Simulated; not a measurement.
A plane-wave DFT run (scalar-relativistic PAW potentials unless the input names others): input and command.

```yaml
crystal:
  lattice:
    - [0.0, -6.0007077572, 6.0007077572]
    - [6.0007077572, -6.0007077572, 0.0]
    - [6.0007077572, 0.0, 6.0007077572]
  atoms:
    - { symbol: Cs, position: [0.0, 0.0, 0.0] }
    - { symbol: Cs, position: [0.25, 0.25, 0.25] }
    - { symbol: Cs, position: [0.5, 0.5, 0.5] }
    - { symbol: Rb, position: [0.75, 0.75, 0.75] }
basis:
  ecutwfc: 420
kpoints:
  mp_grid: { grid: [6, 6, 6] }
hamiltonian:
  xc: pbe
scf:
  occupations: { method: gaussian, width: 0.1 }
  max_iter: 75
output:
  forces: true
  eigenvalues: true
  stress: true
total_charge: -6
```

```bash
dft run input.yaml --threads 1 --pin off --max-ram 2560MiB --backend cpu --events-out ev --progress --plain --runs-dir out
```

Abridged log:
```
Basis set: ecut = 420 eV, 8393 PW (Γ), exchange–correlation on 120×120×120 points (8 copies of the dense FFT grid, shifted against one another)
Bands: 26, of which v1, the nominal top of the filled ones, is band 21 counted from 1 (20 counted from 0)
Symmetry: 48 space group operations
k-points: 16 of 216
SCF iter   1: F=—  HF=-20293.535245 eV  |F-HF|=—  |Δ(HF+E_count)|=         —  Δρ=7.63e-2  dr2=6.01e1  ethr=1.77e-3  ⟨swp⟩=8.7  Hψ=2314  notcnv=0
SCF iter   2: F=—  HF=-20275.402497 eV  |F-HF|=—  |Δ(HF+E_count)|=    1.81e1  Δρ=3.67e-2  dr2=1.91e1  ethr=1.77e-3  ⟨swp⟩=3.2  Hψ=1332  notcnv=0
SCF iter   3: F=—  HF=-20267.003047 eV  |F-HF|=—  |Δ(HF+E_count)|=    8.40e0  Δρ=1.16e-2  dr2=1.77e0  ethr=1.77e-3  ⟨swp⟩=4.6  Hψ=1381  notcnv=0
SCF iter   4: F=—  HF=-20266.392022 eV  |F-HF|=—  |Δ(HF+E_count)|=   6.11e-1  Δρ=2.73e-3  dr2=3.94e-2  ethr=1.77e-3  ⟨swp⟩=3.1  Hψ=894  notcnv=0
SCF iter   5: F=—  HF=-20266.402268 eV  |F-HF|=—  |Δ(HF+E_count)|=   1.02e-2  Δρ=5.60e-4  dr2=2.60e-3  ethr=9.38e-5  ⟨swp⟩=2.0  Hψ=761  notcnv=0
SCF iter   6: F=—  HF=-20266.403396 eV  |F-HF|=—  |Δ(HF+E_count)|=   1.13e-3  Δρ=1.23e-4  dr2=8.07e-5  ethr=6.19e-6  ⟨swp⟩=2.0  Hψ=687  notcnv=0
SCF iter   7: F=—  HF=-20266.403590 eV  |F-HF|=—  |Δ(HF+E_count)|=   1.94e-4  Δρ=2.96e-5  dr2=8.35e-6  ethr=1.92e-7  ⟨swp⟩=2.8  Hψ=825  notcnv=0
SCF iter   8: F=—  HF=-20266.403593 eV  |F-HF|=—  |Δ(HF+E_count)|=   2.13e-6  Δρ=8.72e-6  dr2=9.06e-7  ethr=1.99e-8  ⟨swp⟩=2.6  Hψ=650  notcnv=0
SCF iter   9: F=-20266.403593 eV  HF=-20266.403593 eV  |F-HF|=1.13e-8  |Δ(HF+E_count)|=   2.51e-7  Δρ=2.12e-6  dr2=5.55e-8  ethr=2.38e-10  ⟨swp⟩=12.0  Hψ=2608  notcnv=0
SCF 1 converged in 9 iterations: F = -20266.403593 eV  dr2 = 5.55e-8
SCF converged after 9 iterations
Free energy (F): -20266.403593 eV
Harris-Foulkes:  -20266.403593 eV  (|F-HF|=1.13e-8)
Internal energy: -20266.356763 eV  (E = F + TS)
E sigma→0 (E₀):  -20266.380178 eV
Entropy (-TS):   -0.046830 eV (-11.708 meV/atom)
Fermi energy:    2.183638 eV
--- Forces (eV/Å), atoms counted from 1 ---
  atom   1  Cs     0.00000000     0.00000000     0.00000000
  atom   2  Cs     0.00000000     0.00000000     0.00000000
  atom   3  Cs     0.00000000     0.00000000     0.00000000
  atom   4  Rb     0.00000000     0.00000000     0.00000000
--- Stress (GPa, compression-positive) ---
       -2.443917       0.000000       0.000000
        0.000000      -2.443917       0.000000
        0.000000       0.000000      -2.443917
  P = ⅓ Tr σ = -2.4439 GPa (-24.439 kbar)
```

**Question.** What should be changed?

**Answer.** The fault is a net charge on a solid that should be neutral, 6 electrons a cell too many, offset by a uniform background, so that energy and pressure hang on that convention (total_charge: not typed → -6, the first being the value of the sound run). Setting it back cures it. The run converged all the same, with a total energy on another zero, pressure -2.44 GPa (with the neutralising background of the charged cell), largest force 0.000 eV/Å, no gap on the mesh, so convergence alone doesn't show that an input is right. A reference run on usual settings, whose relaxation ended at this geometry, converged, and the end of its own relaxation has pressure 0.03 GPa, largest force 0.000 eV/Å, no gap on the mesh.

It took 11 s on 1 thread of Arm Neoverse V2, with other jobs on the host, peak memory 0.6 GiB.